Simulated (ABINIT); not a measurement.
# HfS2 (P-3m1) in ABINIT: a series of runs, part 2 of 3

ABINIT 10.8.3 (patched build).

### Step 3. Single point, PBE

Input file run.abi:

```
# Pseudopotentials
pp_dirpath "./"
pseudos "Hf.GGA_PBE-JTH.xml, S.GGA_PBE-JTH.xml"

# Structure
acell 6.8779684858 6.8779684858 11.4433545989
rprim
     1.0000000000     0.0000000000     0.0000000000
    -0.5000000000     0.8660254038     0.0000000000
     0.0000000000     0.0000000000     1.0000000000
ntypat 2
znucl 72 16
natom 3
typat 1 2 2
xred
     0.0000000000     0.0000000000     0.0000000000
     0.3333333333     0.6666666667     0.2360479500
     0.6666666667     0.3333333333     0.7639520500

# Plane-wave basis
ecut 544.227725 eV
pawecutdg 40.0

# k points
kptopt 1
ngkpt 5 5 3
nshiftk 1
shiftk 0.0 0.0 0.0

# Exchange and correlation
ixc 11

# Bands and occupations
nband 16
occopt 3
tsmear 0.00183747

# SCF cycle
nstep 100
tolvrs 1.0e-9

# Output
iomode 3
prtwf 0
prteig 0
prtebands 0
enunit 2
prtvol 2
prtden 1
prtvha 1
prtvclmb 1
prtpot 1
```

Potentials or basis: JTH PAW PBE v2.0.

The run is started by

```sh
$ abinit run.abi > log 2>&1
```

run.abo:

```text
.Version 10.8.3 of ABINIT
 Symmetries : space group P-3 m 1 (#164); Bravais hP (primitive hexag.)
================================================================================
 Values of the parameters that define the memory need of the present run
     intxc =       0    ionmov =       0      iscf =      17    lmnmax =      18
     lnmax =       6     mgfft =      48  mpssoang =       3    mqgrid =    3258
     natom =       3  nloc_mem =       2    nspden =       1   nspinor =       1
    nsppol =       1      nsym =      12    n1xccc =       1    ntypat =       2
    occopt =       3   xclevel =       2
       mpw =        2016          nfft =       43200          nkpt =          12
 PAW method is used; the additional fine FFT grid is defined by:
   mgfftf=        72    nfftf =    115200
================================================================================
================================================================================

--------------------------------------------------------------------------------
------------- Echo of variables that govern the present computation ------------
--------------------------------------------------------------------------------
 -outvars: echo values of preprocessed input variables --------
            acell      6.8779684858E+00  6.8779684858E+00  1.1443354599E+01 Bohr
              amu      1.78490000E+02  3.20660000E+01
             ecut      2.00000000E+01 Hartree
           enunit           2
              ixc          11
         kptrlatt        5    0    0      0    5    0      0    0    3
          kptrlen      3.43300638E+01
            natom           3
            nband          16
            ngfft          30      30      48
          ngfftdg          40      40      72
             nkpt          12
            nstep         100
             nsym          12
           ntypat           2
           occopt           3
        pawecutdg      4.00000000E+01 Hartree
         pawxcdev           0
        prtebands           0
           prteig           0
           prtpot           1
         prtvclmb           1
           prtvha           1
           prtvol           2
            prtwf           0
            rprim      1.0000000000E+00  0.0000000000E+00  0.0000000000E+00
                      -5.0000000000E-01  8.6602540380E-01  0.0000000000E+00
                       0.0000000000E+00  0.0000000000E+00  1.0000000000E+00
          spgroup         164
           tolvrs      1.00000000E-09
           tsmear      1.83747000E-03 Hartree
            typat      1  2  2
           useylm           1
           xangst      0.0000000000E+00  0.0000000000E+00  0.0000000000E+00
                       1.0173469168E-16  2.1013610927E+00  1.4294031062E+00
                       1.8198320888E+00  1.0506805463E+00  4.6261593597E+00
            xcart      0.0000000000E+00  0.0000000000E+00  0.0000000000E+00
                       1.9225070478E-16  3.9709969568E+00  2.7011803942E+00
                       3.4389842429E+00  1.9854984784E+00  8.7421742047E+00
             xred      0.0000000000E+00  0.0000000000E+00  0.0000000000E+00
                       3.3333333333E-01  6.6666666667E-01  2.3604795000E-01
                       6.6666666667E-01  3.3333333333E-01  7.6395205000E-01
            znucl       72.00000   16.00000

[... 265 lines left out ...]
 Fermi (or HOMO) energy (eV) =   1.76721   Average Vxc (eV)=  -9.57275
 Eigenvalues (   eV  ) for nkpt=  12  k points:
 kpt#   1, nband= 16, wtk=  0.01333, kpt=  0.0000  0.0000  0.0000 (reduced coord)
 -60.86909  -29.51531  -29.39537  -29.39537  -11.81932  -10.16788   -3.36567   -1.57278
  -1.57278    1.10473    1.12951    1.12951    3.19724    3.19724    3.87154    6.69622
 kpt#   2, nband= 16, wtk=  0.08000, kpt=  0.2000  0.0000  0.0000 (reduced coord)
 -60.86695  -29.50258  -29.46169  -29.41032  -11.38704  -10.23360   -2.85396   -1.96152
  -1.36613   -0.84747    0.37951    1.02865    3.01607    4.15843    4.47705    6.37863
 kpt#   3, nband= 16, wtk=  0.08000, kpt=  0.4000  0.0000  0.0000 (reduced coord)
 -60.86348  -29.56732  -29.48112  -29.43433  -10.65525  -10.23771   -3.29570   -1.81466
  -1.45576   -1.24224   -0.21310   -0.05546    2.56040    5.07159    5.26377    7.28885
 kpt#   4, nband= 16, wtk=  0.08000, kpt=  0.2000  0.2000  0.0000 (reduced coord)
 -60.86415  -29.52974  -29.48592  -29.44712  -10.74691  -10.30747   -2.48985   -2.11276
  -1.83161   -1.23446   -0.71832    0.38300    3.52469    4.20334    5.37350    6.13986
 kpt#   5, nband= 16, wtk=  0.08000, kpt=  0.4000  0.2000  0.0000 (reduced coord)
 -60.86241  -29.56169  -29.48003  -29.47493  -10.41736  -10.21101   -3.18782   -2.12633
  -1.52038   -1.01389   -0.92516   -0.39108    3.54595    4.86749    5.02950    6.78154
 kpt#   6, nband= 16, wtk=  0.02667, kpt=  0.0000  0.0000  0.3333 (reduced coord)
 -60.86909  -29.51542  -29.39538  -29.39538  -11.70545  -10.36861   -2.76267   -1.55351
[... 4 lines left out ...]
 kpt#   8, nband= 16, wtk=  0.08000, kpt=  0.4000  0.0000  0.3333 (reduced coord)
 -60.86348  -29.56731  -29.48119  -29.43435  -10.62160  -10.27262   -3.33392   -2.13371
  -1.29307   -0.97379   -0.17486    0.01800    2.49988    5.10543    5.21862    7.22274
 kpt#   9, nband= 16, wtk=  0.08000, kpt= -0.4000  0.0000  0.3333 (reduced coord)
 -60.86348  -29.56731  -29.48118  -29.43435  -10.69458  -10.18134   -3.42840   -2.24275
  -1.32964   -1.08236    0.08743    0.35716    2.43492    5.07669    5.20836    7.14024
 kpt#  10, nband= 16, wtk=  0.08000, kpt= -0.2000  0.0000  0.3333 (reduced coord)
 -60.86695  -29.50263  -29.46166  -29.41032  -11.28733  -10.37571   -2.62321   -1.97832
  -1.38551   -0.81744    0.41288    0.67373    2.95904    4.17174    4.92090    6.05784
 kpt#  11, nband= 16, wtk=  0.16000, kpt=  0.2000  0.2000  0.3333 (reduced coord)
 -60.86414  -29.52972  -29.48594  -29.44710  -10.66824  -10.39223   -2.60163   -2.46482
  -1.36447   -1.00698   -0.73818    0.33766    3.62722    3.93428    5.31820    6.37145
 kpt#  12, nband= 16, wtk=  0.16000, kpt=  0.4000  0.2000  0.3333 (reduced coord)
 -60.86241  -29.56168  -29.48001  -29.47498  -10.44886  -10.17528   -3.20344   -2.27873
  -1.53462   -1.07225   -0.72292   -0.19731    3.40092    4.85525    5.01813    6.76003
 Total charge density [el/Bohr^3]
)     Maximum=    7.4221E-01  at reduced coord.    0.0000    0.0000    0.0000
)Next maximum=    7.3268E-01  at reduced coord.    0.0000    0.0000    0.9861
)     Minimum=   -2.2147E-01  at reduced coord.    0.3250    0.6500    0.2361
)Next minimum=   -2.2147E-01  at reduced coord.    0.3250    0.6750    0.2361
   Integrated=    2.4000E+01

--- !EnergyTerms
iteration_state     : {dtset: 1, }
comment             : Components of total free energy in Hartree
kinetic             :  1.41407543995643E+01
hartree             :  1.75985346074618E+01
xc                  : -1.64180191240130E+01
Ewald energy        : -4.65583702363264E+01
psp_core            :  5.08333655752353E+00
local_psp           : -2.89927623476674E+01
PAW spherical_terms : -1.57097112600715E+01
internal            : -7.08562374035285E+01
'-kT*entropy'       : -1.84819798271588E-08
total_energy        : -7.08562374220105E+01
total_energy_eV     : -1.92809644442726E+03
...

--- !EnergyTermsDC
iteration_state     : {dtset: 1, }
comment             : '"Double-counting" decomposition of free energy'
band_energy         : -1.30743934529233E+01
Ewald energy        : -4.65583702363264E+01
psp_core            :  5.08333655752353E+00
xc_dc               : -2.25067672411217E+01
PAW spherical_terms :  6.19996194669388E+00
internal            : -7.08562324261540E+01
'-kT*entropy'       : -1.84819798271588E-08
total_energy_dc     : -7.08562324446359E+01
total_energy_dc_eV  : -1.92809630898600E+03
...

--- !EnergyTermsWithPAWCore
iteration_state     : {dtset: 1, }
comment             : 'Components of total free energy, including PAW core contributions'
Total energy        : -1.58770522169884E+04
Total energy DC     : -1.58770522120111E+04
Total energy (eV)   : -4.32036600324081E+05
Total energy DC (eV): -4.32036600188640E+05
...

 Cartesian components of stress tensor (hartree/bohr^3)
  sigma(1 1)= -5.10409349E-05  sigma(3 2)=  0.00000000E+00
  sigma(2 2)= -5.10409353E-05  sigma(3 1)=  0.00000000E+00
  sigma(3 3)= -6.69858003E-05  sigma(2 1)=  0.00000000E+00

-Cartesian components of stress tensor (GPa)         [Pressure=  1.6580E+00 GPa]
- sigma(1 1)= -1.50167615E+00  sigma(3 2)=  0.00000000E+00
- sigma(2 2)= -1.50167616E+00  sigma(3 1)=  0.00000000E+00
- sigma(3 3)= -1.97079029E+00  sigma(2 1)=  0.00000000E+00

== END DATASET(S) ==============================================================
================================================================================

 -outvars: echo values of variables after computation  --------
            acell      6.8779684858E+00  6.8779684858E+00  1.1443354599E+01 Bohr
           etotal     -7.0856232445E+01
            fcart     -0.0000000000E+00 -0.0000000000E+00 -0.0000000000E+00
                       3.1319076017E-28  5.4246230907E-28  2.8932640095E-03
                      -3.1319076017E-28 -5.4246230907E-28 -2.8932640095E-03
            rprim      1.0000000000E+00  0.0000000000E+00  0.0000000000E+00
                      -5.0000000000E-01  8.6602540380E-01  0.0000000000E+00
                       0.0000000000E+00  0.0000000000E+00  1.0000000000E+00
           strten     -5.1040934881E-05 -5.1040935268E-05 -6.6985800332E-05
                       0.0000000000E+00  0.0000000000E+00  0.0000000000E+00
           xangst      0.0000000000E+00  0.0000000000E+00  0.0000000000E+00
                       1.0173469168E-16  2.1013610927E+00  1.4294031062E+00
                       1.8198320888E+00  1.0506805463E+00  4.6261593597E+00
             xred      0.0000000000E+00  0.0000000000E+00  0.0000000000E+00
                       3.3333333333E-01  6.6666666667E-01  2.3604795000E-01
                       6.6666666667E-01  3.3333333333E-01  7.6395205000E-01
 Calculation completed.
```

What came out:

```
Free energy                                           : -1928.0963 eV
Pressure                                              : 1.7 GPa
Largest force                                         : 0.149 eV/Å
Band gap on the k mesh                                : 1.31 eV, indirect (least direct gap 1.99 eV)
Valence electrons inside the program's atomic spheres : Hf 9.40; S 3.62
```

Forces in eV/Å, atoms in the order of the input:
```
Hf   0.000  0.000  0.000
S    0.000  0.000  0.149
S    0.000  0.000 -0.149
```

Caveat: spin-orbit coupling is left out, which moves the levels of the heavy elements; an odd mesh through Γ misses points on the zone boundary, where band edges often lie; this functional lacks dispersion, which binds the layers, so the pressure and a relaxed spacing across them are unreliable.

(Part 2 of 3 ends here.)
